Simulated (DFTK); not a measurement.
Crystal: CaF2 (Fluorite).

```
Ca F
1.0
     0.00000    2.73100    2.73100
     2.73100    0.00000    2.73100
     2.73100    2.73100    0.00000
Ca F
1 2
Direct
  0.00000 0.00000 0.00000
  0.75000 0.75000 0.75000
  0.25000 0.25000 0.25000
```

| Property | Result |
| --- | --- |
| Program | DFTK 0.8.2 |
| Task | single point |
| Functional | PBEsol |
| Potentials or basis | dojo.nc.sr.pbesol.v0_4_1.standard.upf (PBEsol) |
| Cutoff | 1143 eV |
| k mesh | 8 × 8 × 8 |
| Occupations | fermi-dirac, width 0.05 eV |
| Spin | no spin polarisation |

On this cell: pressure -2.1 GPa; largest force zero by symmetry; band gap on the k mesh 7.14 eV, indirect (least direct gap 7.40 eV).

The same run follows on a disturbed copy (atoms moved at random, drawn with an rms of 0.05 Å):

```
Ca F
1.0
     0.00000    2.73100    2.73100
     2.73100    0.00000    2.73100
     2.73100    2.73100    0.00000
Ca F
1 2
Cartesian
  -0.0491 0.0212 0.0300
  4.1303 4.0994 4.0892
  1.3152 1.3500 1.3442
```

What does the disturbed cell give?

The energy moves by +7.2 meV/atom; pressure -1.8 GPa; largest force 0.370 eV/Å; band gap on the k mesh 7.12 eV, indirect (least direct gap 7.37 eV).

Forces in eV/Å, atoms in the order of the input:
```
Ca   0.149 -0.138 -0.189
F   -0.365  0.022  0.056
F    0.216  0.116  0.133
```

Stress tensor (GPa, compression positive):
```
-1.71  0.02  0.01
 0.02 -1.87  0.76
 0.01  0.76 -1.90
```

A k mesh can miss the band edges.

Cost: of two timed runs behind this (PBEsol single point; inputs of 3 atoms), the shorter took 2.9 min of wall time and the longer 30 min, on one thread of Intel Xeon Platinum 8488C (Sapphire Rapids). Launch command: `julia --threads=1 run.jl`. The hosts were shared with other jobs.
